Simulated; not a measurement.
# Na2S (P6_3/mmc): exact exchange against the cheap answer, part 2 of 3

How far do hybrid functionals move Na2S (P6_3/mmc) from its cheap description, and at what price?

DFT at several levels, plane waves, PAW. The steps go on from the part before.

## Step 4: PBE0 form (fraction 0.4)

Contents of input.yaml:

```yaml
crystal:
  lattice:
    - [4.4386880047, 0.0, 0.0]
    - [-2.2193440023, 3.8440165716, 0.0]
    - [0.0, 0.0, 5.7841544225]
  atoms:
    - { symbol: Na, position: [0.0, 0.0, 0.0] }
    - { symbol: Na, position: [0.0, 0.0, 0.5] }
    - { symbol: Na, position: [0.3333333333, 0.6666666667, 0.75] }
    - { symbol: Na, position: [0.6666666667, 0.3333333333, 0.25] }
    - { symbol: S, position: [0.3333333333, 0.6666666667, 0.25] }
    - { symbol: S, position: [0.6666666667, 0.3333333333, 0.75] }
basis:
  ecutwfc: 420
  ecutrho_ratio: 4
kpoints:
  mp_grid: { grid: [4, 4, 2] }
hamiltonian:
  xc: { exchange: pbe, correlation: pbe, exx: { coeff: 0.4 } }
scf:
  occupations: { method: gaussian, width: 0.05 }
  n_extra_bands: 15
output:
  forces: true
  stress: true
  eigenvalues: true
  populations: true
  dos: { projected: true, de: 0.02 }
  write_density: true
  write_potential: true
  elf: true
  volumetric_format: npy
```

The run is started by

```bash
dft run input.yaml --threads 4 --pin off --max-ram 8192MiB --backend cpu --events-out ev --progress --plain --runs-dir out
```

What it wrote:

```text
Warning: output.stress: scf.convergence.dr2_threshold = 1e-7 eV (the SCF's general default) is looser than the 6e-10 eV advised for a printed stress (1e-10 eV for each atom of the cell: 6). What an SCF threshold leaves in a stress goes as its square root, and in the free energy as the threshold itself, and one threshold admits the most on a small cell: of the crystals measured, under no hybrid functional and no lock of the moments, on runs that ended without the residual-converged pass, on stresses that held no estimate of that error, the worst erred by over 100 MPa in a component at 1e-7 eV an atom and by under 5 at 1e-10. Set scf.convergence.dr2_threshold to 6e-10 eV or tighter. The threshold is an SCF's pass mark: one that does not reach it within its budget of iterations ends unconverged, or closes short of it on a stop that the run arms, and scf.convergence.dr2_threshold's page says what that costs each kind of run
Warning: output.stress: scf.exx.energy_threshold = 1e-6 eV is looser than the 6e-8 eV advised for a stress under a hybrid functional (1e-8 eV for each atom of the cell: 6). Every SCF of the exchange loop can meet its threshold on dr2 while the loop round them stops early: no threshold on dr2 bounds what that leaves in the stress. Set scf.exx.energy_threshold to 6e-8 eV or tighter. The threshold is the loop's pass mark: a loop that does not reach it within its budget of cycles ends unconverged, and scf.exx.energy_threshold's page has the law
Warning: RAYON_NUM_THREADS=4 ignored (pool sized by the plan → 4); use --threads N
scf.n_extra_bands = 15 over 24 filled bands (N_el = 48.0): the run solves 39 bands
Engine: dft, aarch64-unknown-linux-gnu
Pseudopotentials: kind: paw
Pseudopotential: Na, paw, valence charge 9, recommended cutoff 420 eV (normal), Na.paw
Pseudopotential: S, paw, valence charge 6, recommended cutoff 420 eV (normal), S.paw
Functional definition: unnamed
  parameter a_1 = 0.4
  exchange = (1 - a_1)*pbe_x + a_1*exact_x
  correlation = pbe_c
Crystal: 6 atoms, lattice volume = 98.692 Å³
Basis set: ecut = 420 eV, 1945 PW (Γ), exchange–correlation on 60×60×80 points (8 copies of the dense FFT grid, shifted against one another)
Bands: 39, of which v1, the nominal top of the filled ones, is band 24 counted from 1 (23 counted from 0)
Symmetry: 24 space group operations
Space group: P63/mmc (ITA 194), of the structure as read, at distance tolerance 4.6e-5 Å
k-points: 8 of 32
Non-local potential: Na, projectors of the file, l = 0: 3, l = 1: 2, l = 2: 1
Non-local potential: S, projectors of the file, l = 0: 2, l = 1: 2, l = 2: 2
PAW form: soft (Blöchl's): semilocal exchange-correlation on the pseudo side does not see the compensation charge
PAW frozen core: Na, regenerated for the run's functional, and the local potential with it (the file was generated under x = pbe(κ = 0.804, μ = 0.2195149727645171), c = pbe(β = 0.06672455060314922))
PAW frozen core: S, regenerated for the run's functional, and the local potential with it (the file was generated under x = pbe(κ = 0.804, μ = 0.2195149727645171), c = pbe(β = 0.06672455060314922))
PAW one-centre angular grid: Na, 110 points (default); XC on 64 Gauss nodes
PAW one-centre angular grid: S, 110 points (default); XC on 64 Gauss nodes
Initial density: superposition of atomic densities (neutral atoms: chi_scale 0, normalization atom), corrected by the library's trained network
Initial wavefunctions: pseudopotential atomic-orbital guess
Functional: x = pbe(κ = 0.804, μ = 0.2195149727645171), c = pbe(β = 0.06672455060314922), warm-up for x = 0.6 pbe(κ = 0.804, μ = 0.2195149727645171) + 0.4 exact, c = pbe(β = 0.06672455060314922)
SCF iter   1: F=—  HF=-7754.971597 eV  |F-HF|=—  |Δ(HF+E_count)|=         —  Δρ=1.91e-3  dr2=6.96e-3  ethr=1.77e-3  ⟨swp⟩=9.4  Hψ=1445  notcnv=0
preconditioner: auto → none  [insulator: Δε(μ)=2.412 eV  Ē_g=13.027 eV  σ=0.050 eV  W_gap=1.00  n_scr=22 (ndim 8)  ℏωp=15.0 eV  f_vac=0.000  D(μ)=0.00/eV (n_scr^D=0)]
SCF iter   2: F=—  HF=-7754.969946 eV  |F-HF|=—  |Δ(HF+E_count)|=   1.65e-3  Δρ=7.34e-4  dr2=1.08e-3  ethr=1.45e-5  ⟨swp⟩=4.1  Hψ=635  notcnv=0  defer=1
iter 3 solved again at ethr=3.85e-8 eV; its pass at ethr=2.26e-6 eV (dr2=1.85e-5 eV) is discarded
SCF iter   3: F=-7754.969701 eV  HF=-7754.969707 eV  |F-HF|=5.98e-6  |Δ(HF+E_count)|=   2.40e-4  Δρ=1.63e-4  dr2=1.69e-5  ethr=3.85e-8  ⟨swp⟩=3.0  Hψ=1147  notcnv=0
SCF 1 stopped early in 3 iterations: F = -7754.969701 eV  dr2 = 1.69e-5
Initial density: handed on by an earlier stage of this run
Initial wavefunctions: those handed on with the density
Functional: x = 0.6 pbe(κ = 0.804, μ = 0.2195149727645171) + 0.4 exact, c = pbe(β = 0.06672455060314922)
Frozen-core exchange: fock
SCF iter   1: F=—  HF=-7759.995935 eV  |F-HF|=—  |Δ(HF+E_count)|=         —  Δρ=8.73e-3  dr2=3.96e-2  ethr=3.53e-7  ⟨swp⟩=8.2  Hψ=1565  notcnv=0
preconditioner: auto → none  [insulator: Δε(μ)=5.196 eV  Ē_g=16.965 eV  σ=0.050 eV  W_gap=1.00  n_scr=22 (ndim 8)  ℏωp=15.0 eV  f_vac=0.000  D(μ)=0.00/eV (n_scr^D=0)]
SCF iter   2: F=—  HF=-7759.970382 eV  |F-HF|=—  |Δ(HF+E_count)|=   2.56e-2  Δρ=2.06e-3  dr2=8.83e-3  ethr=3.53e-7  ⟨swp⟩=4.0  Hψ=940  notcnv=0
SCF iter   3: F=—  HF=-7760.000935 eV  |F-HF|=—  |Δ(HF+E_count)|=   3.06e-2  Δρ=1.71e-3  dr2=2.33e-3  ethr=3.53e-7  ⟨swp⟩=4.0  Hψ=913  notcnv=0
SCF iter   4: F=—  HF=-7759.999986 eV  |F-HF|=—  |Δ(HF+E_count)|=   9.49e-4  Δρ=3.15e-4  dr2=2.25e-4  ethr=3.53e-7  ⟨swp⟩=3.0  Hψ=706  notcnv=0
SCF iter   5: F=—  HF=-7760.000705 eV  |F-HF|=—  |Δ(HF+E_count)|=   7.18e-4  Δρ=1.95e-4  dr2=6.19e-5  ethr=1.36e-7  ⟨swp⟩=3.0  Hψ=683  notcnv=0
SCF iter   6: F=-7760.000715 eV  HF=-7760.000691 eV  |F-HF|=2.40e-5  |Δ(HF+E_count)|=   1.39e-5  Δρ=1.62e-5  dr2=1.59e-5  ethr=9.62e-8  ⟨swp⟩=3.0  Hψ=553  notcnv=0
SCF 2 stopped early in 6 iterations: F = -7760.000715 eV  dr2 = 1.59e-5
hybrid outer 1: dexx = +3.582e-2 eV, tail = 1.85e-4 eV
Frozen-core exchange: fock
SCF iter   1: F=—  HF=-7760.000086 eV  |F-HF|=—  |Δ(HF+E_count)|=         —  Δρ=1.54e-4  dr2=1.61e-5  ethr=1.93e-6  ⟨swp⟩=4.4  Hψ=769  notcnv=0
preconditioner: auto → none  [insulator: Δε(μ)=5.320 eV  Ē_g=16.987 eV  σ=0.050 eV  W_gap=1.00  n_scr=22 (ndim 8)  ℏωp=15.0 eV  f_vac=0.000  D(μ)=0.00/eV (n_scr^D=0)]
SCF iter   2: F=—  HF=-7760.000079 eV  |F-HF|=—  |Δ(HF+E_count)|=   7.13e-6  Δρ=1.99e-5  dr2=9.59e-7  ethr=2.89e-8  ⟨swp⟩=3.0  Hψ=691  notcnv=0
SCF iter   3: F=—  HF=-7760.000082 eV  |F-HF|=—  |Δ(HF+E_count)|=   3.53e-6  Δρ=2.04e-5  dr2=3.85e-7  ethr=1.65e-10  ⟨swp⟩=4.4  Hψ=986  notcnv=0  defer=1
SCF iter   4: F=—  HF=-7760.000082 eV  |F-HF|=—  |Δ(HF+E_count)|=   1.79e-7  Δρ=1.93e-6  dr2=2.06e-8  ethr=1.65e-10  ⟨swp⟩=3.0  Hψ=696  notcnv=0
SCF iter   5: F=—  HF=-7760.000082 eV  |F-HF|=—  |Δ(HF+E_count)|=   1.07e-7  Δρ=3.80e-6  dr2=1.25e-8  ethr=3.46e-12  ⟨swp⟩=4.4  Hψ=920  notcnv=0  defer=2
SCF iter   6: F=-7760.000082 eV  HF=-7760.000082 eV  |F-HF|=2.82e-11  |Δ(HF+E_count)|=   7.08e-9  Δρ=2.55e-7  dr2=5.81e-10  ethr=3.46e-12  ⟨swp⟩=3.0  Hψ=701  notcnv=0
SCF 3 converged in 6 iterations: F = -7760.000082 eV  dr2 = 5.81e-10
  Residual-converged pass: ⟨swp⟩=2.0  Hψ=357  notcnv=0  max |occ|·‖R‖ = 2.4e-6 eV (tolerance 2.4e-6 eV)  dr2=5.81e-10  dr2_onsite=2.40e-11  max |Δocc| = 0.0e0
hybrid outer 2: dexx = +3.920e-6 eV, tail = 1.46e-7 eV, Δε = 7.78e-3 eV (about 3.22e-4 eV left of the loop's levels)
Frozen-core exchange: fock
SCF iter   1: F=—  HF=-7760.000082 eV  |F-HF|=—  |Δ(HF+E_count)|=         —  Δρ=2.78e-6  dr2=4.80e-9  ethr=1.52e-9  ⟨swp⟩=6.1  Hψ=729  notcnv=0
preconditioner: auto → none  [insulator: Δε(μ)=5.320 eV  Ē_g=16.986 eV  σ=0.050 eV  W_gap=1.00  n_scr=22 (ndim 8)  ℏωp=15.0 eV  f_vac=0.000  D(μ)=0.00/eV (n_scr^D=0)]
SCF iter   2: F=-7760.000082 eV  HF=-7760.000082 eV  |F-HF|=5.28e-11  |Δ(HF+E_count)|=   1.38e-9  Δρ=4.32e-7  dr2=4.82e-10  ethr=8.29e-12  ⟨swp⟩=3.2  Hψ=700  notcnv=0
SCF 4 converged in 2 iterations: F = -7760.000082 eV  dr2 = 4.82e-10
  Residual-converged pass: ⟨swp⟩=2.0  Hψ=446  notcnv=0  max |occ|·‖R‖ = 2.4e-6 eV (tolerance 2.4e-6 eV)  dr2=4.82e-10  dr2_onsite=3.22e-11  max |Δocc| = 0.0e0
hybrid outer 3: dexx = +1.563e-9 eV, tail = 1.08e-9 eV, Δε = 4.44e-5 eV (about 7.27e-6 eV left of the loop's levels), ΔF = 4.63e-17 eV/Å (tail 2.29e-17)
hybrid SCF converged: 3 outer / 14 inner (+3 warm-up), last move |dexx| = 1.56e-9 eV, tail = 1.08e-9 eV
Stability not checked: this state was not tested for a lower state beside it, because the functional holds exact exchange (a hybrid, or Hartree-Fock), whose exchange loop this test does not read (fock_operator; see scf.lower_state_search)
Free energy (F): -7760.000082 eV
Frozen-core exchange: fock
Harris-Foulkes:  -7760.000082 eV  (|F-HF|=5.28e-11)
Internal energy: -7760.000082 eV  (E = F + TS)
E sigma→0 (E₀):  -7760.000082 eV
Fermi energy:    6.801094 eV
--- Per-component energies (eV) ---
  E_band       = -990.103611
  E_kinetic    = 709.380184
  E_local      = -4950.258660  (includes V_loc(G=0)·N_el)
  E_nonlocal   = 519.587114
  E_hartree    = 1763.725434
  E_xc         = -225.563363
  E_vxc        = -243.971890  (∫ρ·V_xc dr)
  E_exx        = -345.340914  (= α·E_x^exact, valence–valence)
  E_paw        = -2043.411341  (= ΣΔE_a)
  E_vpaw       = 138.390245  (= ΣTr[D̂ρ^β])
  E_aug_tail   = -0.000112  (compensation charges beyond the density's cutoff)
  E_ewald      = -3187.630339
  E_core_change = -0.488086  (= ΣΔE_core)
  E_smearing   = -0.000000  (= −TS)
  E_closure    = 0.000000  (closes the sum)
  Σ components = -7760.000082   (vs F -7760.000082, Δ=0.00e0)
--- Forces (eV/Å), atoms counted from 1 ---
  atom   1  Na    -0.00000000     0.00000000    -0.00000000
  atom   2  Na     0.00000000     0.00000000     0.00000000
  atom   3  Na     0.00000000     0.00000000    -0.00000000
  atom   4  Na    -0.00000000    -0.00000000     0.00000000
  atom   5  S     -0.00000000    -0.00000000     0.00000000
  atom   6  S      0.00000000     0.00000000    -0.00000000
  max |Σ_I F_I| component: 1.85e-17 eV/Å
--- Stress (GPa, compression-positive) ---
        8.640403      -0.000000      -0.000000
       -0.000000       8.640403       0.000000
       -0.000000       0.000000       9.153601
  P = ⅓ Tr σ = 8.8115 GPa (88.115 kbar)
--- Band table (eV; the first three rows and the last of 8) ---
  k-point 0: bands = ["-54.2236", "-54.2064", "-53.2678", "-53.2667", "-23.5030", "-23.3391", "-23.3391", "-23.3066", "-23.3066", "-23.3021", "-22.4355", "-22.4355", "-22.4201", "-22.4201", "-22.3971", "-22.3666", "-9.5429", "-8.4966", "0.5356", "2.2529", "2.2529", "3.0204", "3.0204", "4.1413", "9.4609", "11.0512", "13.5259", "13.5259", "14.3789", "14.3789", "14.6359", "14.6359", "14.9759", "17.1486", "17.1486", "17.3561", "18.6813", "21.0858", "22.9964"]
  k-point 1: bands = ["-54.2150", "-54.2150", "-53.2672", "-53.2672", "-23.4031", "-23.4031", "-23.3229", "-23.3229", "-23.3229", "-23.3229", "-22.4277", "-22.4277", "-22.4277", "-22.4277", "-22.3822", "-22.3822", "-9.0441", "-9.0441", "1.9558", "1.9558", "2.6182", "2.6182", "2.6182", "2.6182", "11.0532", "11.0532", "13.1451", "13.1451", "13.1451", "13.1451", "15.3597", "15.3597", "18.1571", "18.1571", "18.1571", "18.1571", "19.9642", "19.9642", "20.8727"]
  k-point 2: bands = ["-54.2234", "-54.2063", "-53.2677", "-53.2668", "-23.5053", "-23.3429", "-23.3423", "-23.3131", "-23.3072", "-23.3013", "-22.4361", "-22.4334", "-22.4330", "-22.4229", "-22.3890", "-22.3702", "-9.2770", "-8.5049", "0.9741", "1.3388", "1.9719", "2.1393", "3.0674", "3.5981", "10.9547", "11.8483", "13.0751", "13.5921", "13.8324", "13.8630", "14.5202", "15.6903", "16.3065", "16.8523", "18.9202", "19.7057", "20.4685", "21.5172", "21.9301"]
  k-point 7: bands = ["-54.2147", "-54.2147", "-53.2672", "-53.2672", "-23.4052", "-23.4052", "-23.3352", "-23.3352", "-23.3251", "-23.3251", "-22.4394", "-22.4394", "-22.4311", "-22.4311", "-22.3759", "-22.3759", "-8.7310", "-8.7310", "0.6088", "0.6088", "1.7133", "1.7133", "3.3366", "3.3366", "12.0228", "12.0228", "13.5903", "13.5903", "14.5537", "14.5537", "15.4905", "15.4905", "17.4552", "17.4552", "18.7368", "18.7368", "20.1563", "20.1563", "21.5590"]
--- Löwdin populations: 6 sites ---
  site symbol       q [e]
     0     Na      8.3231
     1     Na      8.3231
     2     Na      8.3408
     3     Na      8.3408
     4      S      7.2364
     5      S      7.2364
  spilling = 0.004158 (of n_electrons = 48.000000)
```

Run time: 12 s. Hardware: 4 threads of Arm Neoverse V1, shared host; peak memory 0.85 GiB.

In short: volume 16.449 Å³/atom, pressure 8.81 GPa, mesh gap 5.32 eV.

Counts of states by energy window, in eV from the valence-band top:

| from | to | total | S 3p | Na 3s |
| --- | --- | --- | --- | --- |
| -7 | -6 | 0.00 | 0.00 | 0.00 |
| -6 | -5 | 0.00 | 0.00 | 0.00 |
| -5 | -4 | 0.00 | 0.00 | 0.00 |
| -4 | -3 | 2.87 | 2.29 | 0.49 |
| -3 | -2 | 3.77 | 3.41 | 0.24 |
| -2 | -1 | 4.21 | 4.05 | 0.05 |
| -1 | 0 | 1.15 | 1.12 | 0.01 |
| 0 | 1 | 0.00 | 0.00 | 0.00 |
| 1 | 2 | 0.00 | 0.00 | 0.00 |
| 2 | 3 | 0.00 | 0.00 | 0.00 |
| 3 | 4 | 0.00 | 0.00 | 0.00 |
| 4 | 5 | 0.00 | 0.00 | 0.00 |
| 5 | 6 | 0.02 | 0.00 | 0.01 |
| 6 | 7 | 0.46 | 0.05 | 0.28 |
| 7 | 8 | 3.52 | 0.29 | 2.42 |
| 8 | 9 | 0.27 | 0.01 | 0.17 |

The projection uses the shells of the potentials' files: it has no valence p orbitals on Na, so such weight is missing from the shares.

Density in a lattice plane of the grid's cell (edges 4.44 and 5.78 Å, at 0.333 of the third edge), which holds Na and S.

Ten even steps from ' ' (0.04 e/Å³) to '@' (18.66 e/Å³):
```
                                    
                                    
                                    
                                    
                                    
                                    
                                    
                                    
                                    
                                    
                                    
                                    
                        ..          
                    ..==**==..      
                    ::##@@##::      
                    ..==**==..      
                      ......        
                                    
                                    
                                    
```
Columns run along the first of these edges and rows up along the second, over one cell in 18 and 20 even steps from the bottom left corner. Atoms in the plane (fractional): Na at (0.67, 0.25), S at (0.67, 0.75).

ELF in the same plane.

Values, 12 rows by 10 columns:
```
0.19 0.03 0.02 0.09 0.51 0.79 0.85 0.86 0.82 0.64
0.51 0.05 0.03 0.29 0.77 0.86 0.73 0.64 0.85 0.83
0.58 0.05 0.03 0.33 0.81 0.83 0.21 0.05 0.73 0.85
0.50 0.05 0.03 0.29 0.77 0.86 0.72 0.63 0.84 0.82
0.18 0.03 0.02 0.09 0.52 0.79 0.86 0.87 0.83 0.65
0.05 0.04 0.04 0.05 0.11 0.34 0.48 0.50 0.41 0.17
0.18 0.30 0.31 0.25 0.08 0.02 0.03 0.04 0.02 0.04
0.51 0.72 0.73 0.62 0.13 0.17 0.58 0.59 0.35 0.04
0.58 0.81 0.82 0.71 0.12 0.36 0.44 0.29 0.54 0.04
0.51 0.72 0.74 0.62 0.13 0.17 0.58 0.59 0.36 0.04
0.19 0.30 0.31 0.26 0.08 0.02 0.05 0.07 0.02 0.04
0.05 0.04 0.04 0.05 0.10 0.34 0.51 0.52 0.42 0.16
```
Columns run along the first of these edges and rows up along the second, over one cell in 10 and 12 even steps from the bottom left corner. Atoms in the plane (fractional): Na at (0.67, 0.25), S at (0.67, 0.75).

Both are smooth fields of the valence electrons: close to the nuclei they are not physical.

The highest ELF values outside the cores: 0.88 in the shell around S, 0.9 Å from S.

(Part 2 of 3 ends here.)
